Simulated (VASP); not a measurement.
# CuNi (R-3m) in VASP: notebook

The runs below take CuNi through single point, with PBE.

Program: VASP 6.6.1. These are calculated values, not measurements. Logs are shortened: lines on timing, memory, paths and dates and some standing lists are left out, and cuts for length are marked.

## (1) The structure

The structure is trigonal, space group R-3m (No. 166). Conventional cell: a = 2.513 Å, b = 2.513 Å, c = 12.409 Å, α = 90.00°, β = 90.00°, γ = 120.00°. Cu (site symmetry -3m) is surrounded by 6 Cu at 2.51 Å and 6 Ni at 2.53 Å. Around Ni (site symmetry -3m) lie 6 Ni at 2.51 Å and 6 Cu at 2.53 Å.

The cell comes from a database or a generator and needn't be the stable form of this composition.

## (2) Single point, PBE

INCAR

```
PREC = Accurate
ENCUT = 520
EDIFF = 1E-6
ISMEAR = 0
SIGMA = 0.1
LREAL = F
LASPH = T
NELM = 100
ALGO = Fast
ISIF = 2
LWAVE = F
LCHARG = F
GGA = PE
NBANDS = 18
```

KPOINTS

```
regular mesh
0
Gamma
  21 21 21
```

POSCAR

```
CuNi
1.0
    1.2566514629      0.7255280603      4.1361784301
   -1.2566514629      0.7255280603      4.1361784301
    0.0000000000     -1.4510561207      4.1361784301
Cu Ni
1 1
Direct
    0.0000000000      0.0000000000      0.0000000000
    0.5000000000      0.5000000000      0.5000000000
```

Potentials or basis: VASP PAW PBE potentials, release 64 (Cu, Ni).

The run is started by

```bash
> cat potpaw_PBE.64/Cu/POTCAR potpaw_PBE.64/Ni/POTCAR > POTCAR
> mpirun -np 1 vasp_std > vasp.out
```

OUTCAR:

```text
PREC = Accurate
   ENCUT = 520
   EDIFF = 1E-6
   ISMEAR = 0
   LREAL = F
   LASPH = T
   NELM = 100
   ISIF = 2
   GGA = PE

 ion  position               nearest neighbor table
   1  0.000  0.000  0.000-   2 2.53   2 2.53   2 2.53   2 2.53   2 2.53   2 2.53
   2  0.500  0.500  0.500-   1 2.53   1 2.53   1 2.53   1 2.53   1 2.53   1 2.53

  LATTYP: Found a trigonal (rhomboedric) cell.
 ALAT       =     4.3833247508
 COS(alpha) =     0.8356187107

  Lattice vectors:

 A1 = (   1.2566514629,   0.7255280603,   4.1361784301)
 A2 = (  -1.2566514629,   0.7255280603,   4.1361784301)
 A3 = (   0.0000000000,  -1.4510561207,   4.1361784301)

Analysis of symmetry for initial positions (statically):
=====================================================================
 Subroutine PRICEL returns:
 Original cell was already a primitive cell.

 Routine SETGRP: Setting up the symmetry group for a
 trigonal (rhombohedral) supercell.

 Subroutine GETGRP returns: Found 12 space group operations
 (whereof 12 operations were pure point group operations)
 out of a pool of 12 trial point group operations.

The static configuration has the point symmetry D_3d.

Analysis of symmetry for dynamics (positions and initial velocities):
=====================================================================
 Subroutine PRICEL returns:
 Original cell was already a primitive cell.

 Routine SETGRP: Setting up the symmetry group for a
 trigonal (rhombohedral) supercell.

 Subroutine GETGRP returns: Found 12 space group operations
 (whereof 12 operations were pure point group operations)
 out of a pool of 12 trial point group operations.

The dynamic configuration has the point symmetry D_3d.

 Subroutine INISYM returns: Found 12 space group operations
 (whereof 12 operations are pure point group operations),
 and found     1 'primitive' translations

----------------------------------------------------------------------------------------

                                     Primitive cell

  volume of cell :      22.6266

  direct lattice vectors                    reciprocal lattice vectors
     1.256651463  0.725528060  4.136178430     0.397882798  0.229717740  0.080589689
    -1.256651463  0.725528060  4.136178430    -0.397882798  0.229717740  0.080589689
     0.000000000 -1.451056121  4.136178430     0.000000000 -0.459435481  0.080589689

  length of vectors
     4.383324751  4.383324751  4.383324751     0.466450061  0.466450061  0.466450061

  position of ions in fractional coordinates (direct lattice)
     0.000000000  0.000000000  0.000000000
     0.500000000  0.500000000  0.500000000

  ion indices of the primitive-cell ions
   primitive index   ion index
                 1           1
                 2           2

----------------------------------------------------------------------------------------

 KPOINTS: regular mesh

Automatic generation of k-mesh.
 Grid dimensions read from file:
 generate k-points for:   21   21   21

 Generating k-lattice:

  Cartesian coordinates                     Fractional coordinates (reciprocal lattice)
     0.018946800  0.010938940  0.003837604     0.047619048 -0.000000000  0.000000000
    -0.018946800  0.010938940  0.003837604    -0.000000000  0.047619048  0.000000000
     0.000000000 -0.021877880  0.003837604     0.000000000  0.000000000  0.047619048

  Length of vectors
     0.022211908  0.022211908  0.022211908

  Shift w.r.t. Gamma in fractional coordinates (k-lattice)
     0.000000000  0.000000000  0.000000000

 Subroutine IBZKPT returns following result:
 ===========================================

 Found    891 irreducible k-points:

 Following reciprocal coordinates:
            Coordinates               Weight
  0.000000  0.000000  0.000000      1.000000
  0.047619  0.000000  0.000000      6.000000
  0.095238  0.000000  0.000000      6.000000
  0.142857 -0.000000  0.000000      6.000000
  0.190476  0.000000  0.000000      6.000000
  0.238095  0.000000  0.000000      6.000000
[... 16 lines left out ...]
 -0.428571  0.047619 -0.000000     12.000000
 -0.380952  0.047619 -0.000000     12.000000
 [... further k-points ...]
   k-points           NKPTS =    891   k-points in BZ     NKDIM =    891   number of bands    NBANDS=     18
   number of dos      NEDOS =    301   number of ions     NIONS =      2
   total plane-waves  NPLWV =  46656
   dimension x,y,z NGX =    36 NGY =   36 NGZ =   36
   dimension x,y,z NGXF=    72 NGYF=   72 NGZF=   72
   ions per type =               1   1
   NGX,Y,Z   is equivalent  to a cutoff of  13.65, 13.65, 13.65 a.u.
   NGXF,Y,Z  is equivalent  to a cutoff of  27.31, 27.31, 27.31 a.u.
 SYSTEM =  unknown system
   PREC   = accura    normal or accurate (medium, high low for compatibility)
   ISTART =      0    job   : 0-new  1-cont  2-samecut
   ICHARG =      2    charge: 1-file 2-atom 10-const
   ISPIN  =      1    spin polarized calculation?
   LNONCOLLINEAR =      F non collinear calculations
   LSORBIT =      F    spin-orbit coupling
   LASPH  =      T    aspherical Exc in radial PAW
   ENCUT  =  520.0 eV  38.22 Ry    6.18 a.u.   8.15  8.15  8.15*2*pi/ulx,y,z
   NELM   =    100;   NELMIN=  2; NELMDL= -5     # of ELM steps
   EDIFF  = 0.1E-05   stopping-criterion for ELM
   LREAL  =      F    real-space projection
   EDIFFG = 0.1E-04   stopping-criterion for IOM
   NSW    =      0    number of steps for IOM
   IBRION =     -1    ionic relax: 0-MD 1-quasi-New 2-CG
   NFREE  =      0    steps in history (QN), initial steepest desc. (CG)
   ISIF   =      2    stress and relaxation
   ISYM   =      2    0-nonsym 1-usesym 2-fastsym
   POTIM  = 0.5000    time-step for ionic-motion
   TEBEG  =    0.0;   TEEND  =   0.0 temperature during run
   PSTRESS=    0.0 pullay stress
   NELECT =      21.0000    total number of electrons
   NUPDOWN=      -1.0000    fix difference up-down
   EMIN   =  10.00;   EMAX   =-10.00  energy-range for DOS
   EFERMI =   0.00;   METHOD = LEGACY
   ISMEAR =     0;   SIGMA  =   0.10  broadening in eV -4-tet -1-fermi 0-gaus
   EFERMI_NEDOS =   21; number of points for ismear=-14 and -15
   IALGO  =     68    algorithm
   IMIX   =      4    mixing-type and parameters
     AMIX     =   0.40;   BMIX     =  1.00
     AMIX_MAG =   1.60;   BMIX_MAG =  1.00
  volume/ion in A,a.u.               =      11.31        76.35
  Fermi-wavevector in a.u.,A,eV,Ry     =   1.596889  3.017683 34.695599  2.550055
  Thomas-Fermi vector in A             =   2.694581
   LORBIT       =      0    0 simple, 1 ext, 2 COOP (PROOUT), +10 PAW based schemes
   GGA     = PE    functional components
   LHFCALC =     F    Hartree Fock is set to
   AEXX    =    0.0000 exact exchange contribution
   IVDW    =     0    specifies the selected vdW correction
   LEPSILON=     F    determine dielectric tensor
   LRPA    =     F    only Hartree local field effects (RPA)
 non-spin polarized calculation
 RMM-DIIS sequential band-by-band and
 Gauss-broadening in eV      SIGMA  =   0.10
  energy-cutoff  :      520.00
  volume of cell :       22.63
 maximum number of plane-waves:       624
 NGX is ok and might be reduce to    36
   NGX = 17   NGY = 17   NGZ = 17

 number of electron      21.0000004 magnetization

 Free energy of the ion-electron system (eV)
  ---------------------------------------------------
  ext. energy  EPLUGINS =         0.00000000
  ---------------------------------------------------
  free energy    TOTEN  =        -9.17717308 eV

  energy without entropy =       -9.16802051  energy(sigma->0) =       -9.17259680

 E-fermi :   8.1997     XC(G=0): -12.9938

 val. band max:        8.1985990752   @ k =  -0.3810   0.3810   0.2381
 cond. band min:       8.1998855218   @ k =  -0.1429  -0.2857   0.0952
 fundamental gap:      0.0012864466
 Fermi energy:         8.1997015265

 k-point     1 :       0.0000    0.0000    0.0000
  band No.  band energies     occupation
      1      -0.7562      2.00000
      2       3.5783      2.00000
      3       5.4604      2.00000
      4       5.4604      2.00000
      5       6.0221      2.00000
      6       6.0221      2.00000
[... 10 lines left out ...]
     17      31.9876      0.00000
     18      34.8829      0.00000

 k-point     2 :       0.0476    0.0000    0.0000
  band No.  band energies     occupation
      1      -0.6770      2.00000
      2       3.6244      2.00000
      3       5.4388      2.00000
      4       5.4873      2.00000
      5       5.9646      2.00000
      6       6.0288      2.00000
[... 10 lines left out ...]
     17      31.4552      0.00000
     18      34.2796      0.00000

 k-point     3 :       0.0952    0.0000    0.0000
  band No.  band energies     occupation
      1      -0.4415      2.00000
      2       3.7577      2.00000
      3       5.3766      2.00000
      4       5.5661      2.00000
      5       5.8013      2.00000
      6       6.0461      2.00000
[... 10 lines left out ...]
     17      30.7539      0.00000
     18      32.5955      0.00000

 k-point     4 :       0.1429   -0.0000    0.0000
  band No.  band energies     occupation
      1      -0.0552      2.00000
      2       3.9617      2.00000
      3       5.2821      2.00000
      4       5.5712      2.00000
      5       5.6912      2.00000
      6       6.0675      2.00000
[... 375 lines left out ...]
      4       5.3790      2.00000
      5       5.5121      2.00000
      6       5.9769      2.00000
[... 10 lines left out ...]
     17      24.4270      0.00000
     18      25.2449      0.00000

 k-point    23 :      -0.4286    0.0476   -0.0000
  band No.  band energies     occupation
      1       3.8703      2.00000
      2       4.5578      2.00000
      3       4.6264      2.00000
      4       5.4313      2.00000
      5       5.5253      2.00000
      6       5.9690      2.00000
[... 10 lines left out ...]
     17      24.4350      0.00000
     18      25.4978      0.00000

 k-point    24 :      -0.3810    0.0476   -0.0000
  band No.  band energies     occupation
      1       3.5588      2.00000
      2       4.5319      2.00000
      3       4.6034      2.00000
      4       5.4525      2.00000
      5       5.5826      2.00000
      6       5.9566      2.00000
[... 10 lines left out ...]
     17      25.6038      0.00000
     18      26.3371      0.00000

 [... further k-points ...]

------------------------ aborting loop because EDIFF is reached ----------------------------------------

  FORCE on cell =-STRESS in cart. coord.  units (eV):
  Direction    XX          YY          ZZ          XY          YZ          ZX
  --------------------------------------------------------------------------------------
  -------------------------------------------------------------------------------------
  Total        0.0841444      0.0841444      0.0695100     -0.0000000     -0.0000000     -0.0000000
  in kB        5.9582150      5.9582150      4.9219600     -0.0000000     -0.0000000     -0.0000000
  external PRESSURE =       5.6127967 kB  Pullay stress =       0.0000000 kB

 VOLUME and BASIS-vectors are now :
 -----------------------------------------------------------------------------
  energy-cutoff  :      520.00
  volume of cell :       22.63
      direct lattice vectors                 reciprocal lattice vectors
     1.256651463  0.725528060  4.136178430     0.397882798  0.229717740  0.080589689
    -1.256651463  0.725528060  4.136178430    -0.397882798  0.229717740  0.080589689
     0.000000000 -1.451056121  4.136178430     0.000000000 -0.459435481  0.080589689

 POSITION                                       TOTAL-FORCE (eV/Angst)
 -----------------------------------------------------------------------------------
      0.00000      0.00000      0.00000         0.000000     -0.000000     -0.000000
      0.00000     -0.00000      6.20427        -0.000000      0.000000      0.000000
 -----------------------------------------------------------------------------------
    total drift:                                0.000000     -0.000000      0.000000

  FREE ENERGIE OF THE ION-ELECTRON SYSTEM (eV)
  ---------------------------------------------------
  free  energy   TOTEN  =        -9.1771730846 eV

  energy  without entropy=       -9.1680205078  energy(sigma->0) =       -9.17259680
```

Run time: 15 min. Hardware: 1 thread of Intel Xeon Platinum 8375C at 2.90GHz (Ice Lake), shared host; peak memory 0.53 GiB.

Results:

```yaml
Free_energy: -9.1772 eV
Pressure: 0.6 GPa
Band_gap_on_the_k_mesh: none (metal or under the smearing width)
```

Stress tensor (GPa, compression positive):
```
0.60 0.00 0.00
0.00 0.60 0.00
0.00 0.00 0.49
```

Spin polarisation is off, so any magnetic state and its effect on volume and gap are missing.

## (3) Single point, PBE

This run uses another cell than the first one, of 11.12 Å³/atom, 0.983 times its volume.

INCAR

```
PREC     = Accurate       # precision mode
ENCUT    = 520            # plane-wave cutoff, eV
EDIFF    = 1E-6           # SCF threshold, eV
ISMEAR   = 0              # smearing method
SIGMA    = 0.1            # smearing width, eV
LREAL    = False          # projectors in reciprocal space
LASPH    = True           # aspherical terms in the spheres
NELM     = 100            # most SCF steps
ALGO     = Fast           # electronic algorithm
ISIF     = 2              # what is computed and relaxed
LWAVE    = False          # write WAVECAR
LCHARG   = False          # write CHGCAR
GGA      = PE             # functional
NBANDS   = 18             # bands
```

KPOINTS

```
Automatic mesh
0
Gamma
  21 21 21
```

POSCAR

```
CuNi
1.0
    1.2497283481      0.7215309982      4.1121185081
   -1.2497283481      0.7215309982      4.1121185081
    0.0000000000     -1.4430619964      4.1121185081
Cu Ni
1 1
Direct
    0.0000000000      0.0000000000      0.0000000000
    0.5000000000      0.5000000000      0.5000000000
```

Potentials or basis: VASP PAW PBE potentials, release 64 (Cu, Ni).

The run is started by

```bash
> cat potpaw_PBE.64/Cu/POTCAR potpaw_PBE.64/Ni/POTCAR > POTCAR
> mpirun -np 1 vasp_std > vasp.out
```

It took 7 min on 1 thread of Intel Xeon Platinum 8488C (Sapphire Rapids), shared host; peak memory 0.5 GiB.

The run converged. Its results:

```yaml
Free_energy: -9.1729 eV
Pressure: 3.6 GPa
Band_gap_on_the_k_mesh: none (metal or under the smearing width)
```

Stress tensor (GPa, compression positive):
```
3.59 0.00 0.00
0.00 3.59 0.00
0.00 0.00 3.52
```

Levels at points of the mesh, in eV from the Fermi level:
```tsv
k point	band 8	band 9	band 10	band 11	band 12	band 13	band 14	band 15
(0.00, 0.00, 0.00)	-1.25	-1.25	-0.51	-0.22	-0.22	5.15	22.12	23.54
```

Spin polarisation is off, so any magnetic state and its effect on volume and gap are missing.
